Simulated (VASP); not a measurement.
A run of VASP 6.6.1 is set up as follows.

Contents of INCAR:

```
PREC = Accurate
ENCUT = 550
EDIFF = 1E-6
ISMEAR = 0
SIGMA = 0.05
LREAL = False
LASPH = True
NELM = 120
ALGO = Normal
ISIF = 2
LWAVE = False
LCHARG = False
ISPIN = 2
MAGMOM = 1 0
LORBIT = 11
LMAXMIX = 6
GGA = CA
NBANDS = 20
```

File KPOINTS:

```
Automatic mesh
0
Gamma
  9 9 9
```

POSCAR

```
CeN
3.5433
    0.000000000000      0.707109191996      0.707109191996
    0.707109191996      0.000000000000      0.707109191996
    0.707109191996      0.707109191996      0.000000000000
Ce N
1 1
Direct
    0.0000000000      0.0000000000      0.0000000000
    0.5000000000      0.5000000000      0.5000000000
```

Potentials or basis: VASP PAW LDA potentials, release 64 (Ce_GW, N_GW).

Command:

```bash
$ cat potpaw_LDA.64/Ce_GW/POTCAR potpaw_LDA.64/N_GW/POTCAR > POTCAR
$ mpirun -np 1 vasp_std > vasp.out
```

Task: What does it give for the site moments?

Result: Ce +0.11; N -0.01 μB.

Task: What does it give for the net moment?

Result: 0.13 μB per cell.

Task: Predict the band gap on the k mesh.

Result: None (metal or under the smearing width).

Caveat: the magnetic or orbital state may not be the lowest; spin-orbit coupling is left out, which moves the levels of the heavy elements; without U or exact exchange the f levels are misplaced, which can close gaps and shift moments and volumes. The state reached can hang on the start; a lower one may exist.

Cost: the LDA single point behind this (2 atoms in its input) took 1.9 min of wall time on one MPI rank of Intel Xeon Platinum 8488C (Sapphire Rapids). The host was shared, so the time is rough.
